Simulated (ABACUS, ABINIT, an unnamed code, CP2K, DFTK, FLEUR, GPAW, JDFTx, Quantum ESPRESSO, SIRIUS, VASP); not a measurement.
## Co: 11 runs at one level of theory

```
CELL_PARAMETERS angstrom
2.47200 0.00000 0.00000
-1.23600 2.14081 0.00000
0.00000 0.00000 4.02114
ATOMIC_POSITIONS crystal
Co 0.66667 0.33333 0.75000
Co 0.33333 0.66667 0.25000
```

Alike in all runs: task single point; functional PBE; k mesh 12 × 12 × 7; occupations fermi-dirac, width 0.05 eV; collinear spin, ferromagnetic start; no spin-orbit coupling. Pressure is positive in compression and, in plane waves, holds the error of the finite cutoff.

| program and potentials | plane-wave cutoff (eV) | notes | pressure (GPa) | net moment per atom (μB) |
| --- | --- | --- | --- | --- |
| JDFTx, PseudoDojo-SR-PBE-0.5-standard | 1306 | 17 valence electrons an atom on average | 5.25 | 1.63 |
| ABACUS, PseudoDojo NC SR 0.4.1 PBE standard, plane waves | 1320 | 17 valence electrons an atom on average | 5.25 | 1.63 |
| ABINIT, JTH PAW PBE v2.0 | 707 | 17 valence electrons an atom on average | 5.12 | 1.60 |
| DFTK, PseudoDojo SR PBE 0.4.1 standard (PBE) | 1306 | 17 valence electrons an atom on average | 5.11 | 1.63 |
| unnamed code, all-electron LAPW, scalar-relativistic | - | - | 4.65 | 1.61 |
| Quantum ESPRESSO, SSSP 1.3 efficiency PBE | 748 | 17 valence electrons an atom on average | 4.95 | 1.65 |
| SIRIUS, all-electron FP-LAPW, apw+lo standard | - | - | - | 1.59 |
| CP2K, POTENTIAL_UZH Co GTH-PBE-q17; TZVP-MOLOPT-PBE-GTH basis | - | atomic basis; 17 valence electrons an atom on average | 6.54 | 1.66 |
| GPAW, GPAW PAW data sets (gpaw-data 1.2.1) | 600 | 9 valence electrons an atom on average | 4.81 | 1.60 |
| FLEUR, all-electron, FLAPW | - | - | - | 1.61 |
| VASP, PBE PAW files Co, 520 eV | 520 | 9 valence electrons an atom on average | 3.85 | 1.60 |

The pressure spans 3.85 (VASP, PBE PAW files Co, 520 eV) to 6.54 GPa (CP2K, POTENTIAL_UZH Co GTH-PBE-q17; TZVP-MOLOPT-PBE-GTH basis), with all-electron results at 4.65. The net moment per atom spans 1.59 (SIRIUS, all-electron FP-LAPW, apw+lo standard) to 1.66 μB (CP2K, POTENTIAL_UZH Co GTH-PBE-q17; TZVP-MOLOPT-PBE-GTH basis), with all-electron results at 1.59 to 1.61. The state is the one that the start led to, which needn't be the lowest. Rows in atomic bases carry the error of their basis and grid, which can be large.

The functional is the same throughout but for its coding, so the spread measures potentials, basis and numerics; runs on potential files found faulty are left out.

Every run yields a ferromagnetic metal with nearly the same moment, and every reported pressure is positive, so this hexagonal cell is smaller than the PBE equilibrium volume for that state. The moment is robust because cobalt is a strong ferromagnet: the majority 3d band is essentially full, and the moment is set mainly by the holes in the minority 3d band, which small changes in the potential barely alter. Pressure is more sensitive, as it depends on how the energy responds to strain, including the repulsion between the 3p semicore and the valence shell.

Both 9-electron data sets give lower pressures than all the 17-electron ones, but a frozen semicore is only one possible cause beside cutoff and data-set construction. GPAW, at 4.81 GPa, lies close to the all-electron 4.65 GPa, while VASP gives 3.85 GPa, so valence count alone doesn't determine the accuracy. The moments are spin moments only; a comparison with the measured magnetization would also need the small, parallel orbital contribution.

The runs:

- JDFTx: on 1 thread of an Arm Neoverse V1, started by `jdftx -c 1 -i Co.in -o Co.out`.
- ABACUS: on 4 cores (one MPI rank each) of an Intel Xeon 6975P-C (Granite Rapids), started by `OMP_NUM_THREADS=1 mpirun -np 4 abacus > log`.
- ABINIT: on 1 thread of an Intel Xeon Platinum 8488C (Sapphire Rapids), started by `abinit run.abi > log 2>&1`.
- DFTK: on 1 thread of an Intel Xeon Platinum 8259CL (Skylake/Cascade Lake), started by `julia --threads=1 run.jl`.
- unnamed code: 21 s of wall time on 2 threads of an Arm Neoverse V1, started by `dft run input.yaml --threads 2 --pin off --max-ram 5120MiB --backend cpu --events-out ev --progress --plain --runs-dir out`.
- Quantum ESPRESSO: on 2 cores (one MPI rank each) of an Intel Xeon Platinum 8259CL (Skylake/Cascade Lake), started by `OMP_NUM_THREADS=1 mpirun -n 2 pw.x -nk 2 -in pw.in > pw.out`.
- SIRIUS: on 1 thread of an Intel Xeon Platinum 8259CL (Skylake/Cascade Lake), started by `OMP_NUM_THREADS=1 sirius.scf --input=sirius_start.json --output=start.json; OMP_NUM_THREADS=1 sirius.scf --input=sirius.json --output=output.json --task=1`.
- CP2K: on 1 thread of an Arm Neoverse V1, started by `OMP_NUM_THREADS=1 cp2k.psmp -i co_scf.inp -o co_scf.out`.
- GPAW: on 1 thread of an AMD EPYC 7R43 (Zen 3), started by `OMP_NUM_THREADS=1 python run.py`.
- FLEUR: on 1 thread of an Arm Neoverse V1, started by `inpgen -f crystal.txt -profile fastHighL; fleur_MPI`.
- VASP: on 1 core of an Intel Xeon Platinum 8488C (Sapphire Rapids), started by `mpirun -np 1 vasp_std > vasp.out`.

Each run was timed once on a shared host, so it is rough. A run may also have computed things that aren't shown. The unnamed code was a development build. The version of Quantum ESPRESSO was 7.5.
